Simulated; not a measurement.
TiAu under pressure

Level of theory: DFT PBEsol, scalar-relativistic, plane waves, PAW. Settings: 420 eV cutoff, 14×14×14 k-mesh, Gaussian smearing of 0.10 eV, no spin polarisation.

The relaxed crystal:

```
Ti Au
1.0
     3.21784    0.00000    0.00000
     0.00000    3.21784    0.00000
     0.00000    0.00000    3.21784
Ti Au
1 1
Direct
  0.50000 0.50000 0.50000
  0.00000 0.00000 0.00000
```

Cell and atoms are relaxed at each pressure within the symmetry of the start, at zero temperature, so transitions that lower the symmetry aren't seen. The k-mesh given is that at zero pressure and may differ at others. a, b and c are the lengths of the cell vectors above.

Spin–orbit coupling is left out, which can shift energies with elements as heavy as these.

```tsv
P (GPa)	V (Å³/atom)	V/V0	a (Å)	b (Å)	c (Å)
-3	16.99	1.020	3.239	3.239	3.239
0	16.66	1.000	3.218	3.218	3.218
3	16.37	0.982	3.199	3.199	3.199
8	15.93	0.956	3.170	3.170	3.170
15	15.41	0.925	3.135	3.135	3.135
30	14.53	0.872	3.075	3.075	3.075
60	13.31	0.799	2.986	2.986	2.986
```

(1) What bulk modulus and pressure derivative fit these points?

Answers

(1) A third-order Birch–Murnaghan fit gives B0 = 161 GPa and B0' = 4.5.

Timing: 7 of the runs behind this (inputs of 2 atoms) took 19 to 21 s of wall time each (median 21 s), on one thread of Arm Neoverse V2 (where recorded). Of these: PBEsol cell relaxation, 21 s. Some hosts were shared with other jobs. The program was a development build.
